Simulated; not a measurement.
NiTe2, DFT, r2SCAN, all-electron PAW with datasets made for the crystal, scalar-relativistic, run on 1 thread of Arm Neoverse V1 on a shared host.

Structure from Materials Project entry mp-2578 (possibly hypothetical), not relaxed further.

Command: `dft run input.yaml --threads 1 --pin off --max-ram 4096MiB --backend cpu --events-out ev --progress --plain --runs-dir out`

```yaml
crystal:
  lattice:
    - [3.8674147845, 0.0, 0.0]
    - [-1.9337073922, 3.3492794503, 0.0]
    - [0.0, 0.0, 5.36184831]
  atoms:
    - { symbol: Ni, position: [0.0, 0.0, 0.0] }
    - { symbol: Te, position: [0.3333333333, 0.6666666667, 0.24191675] }
    - { symbol: Te, position: [0.6666666667, 0.3333333333, 0.75808325] }
kpoints:
  mp_grid: { grid: [12, 12, 8] }
  band_path:
    path:
      - [0.0, 0.0, 0.0]
      - [0.5, 0.0, 0.0]
      - [0.3333333333, 0.3333333333, 0.0]
      - [0.0, 0.0, 0.0]
      - [0.0, 0.0, 0.5]
      - [0.5, 0.0, 0.5]
      - [0.3333333333, 0.3333333333, 0.5]
      - [0.0, 0.0, 0.5]
      - [0.5, 0.0, 0.5]
    npoints: 8
scf:
  occupations: { method: fermi_dirac, width: 0.03 }
hamiltonian:
  xc: r2scan
  pseudopotentials: { kind: all_electron, datasets: crystal }
output:
  forces: true
  stress: true
  eigenvalues: true
  efg: { contact_densities: true }
```

**Question.** How large is the problem that the program sets up?

**Answer.** 131 irreducible k-points, 723 plane waves at Γ, 30 bands.

**Question.** Estimate the wall time.

**Answer.** 2.2 min of wall time for 17 SCF iterations. Times on shared machines scatter by tens of per cent.

**Question.** And the same cell and mesh by full-potential LAPW, asked for forces, stress, eigenvalues, populations, dos and the same band path, on the same hardware?

**Answer.** 2.7 min.

**Question.** And the same cell and mesh by frozen-core PAW, asked for forces, stress, eigenvalues, efg, populations, bader, dos, write_density, write_potential, elf and the same band path, on the same hardware?

**Answer.** 82 s.
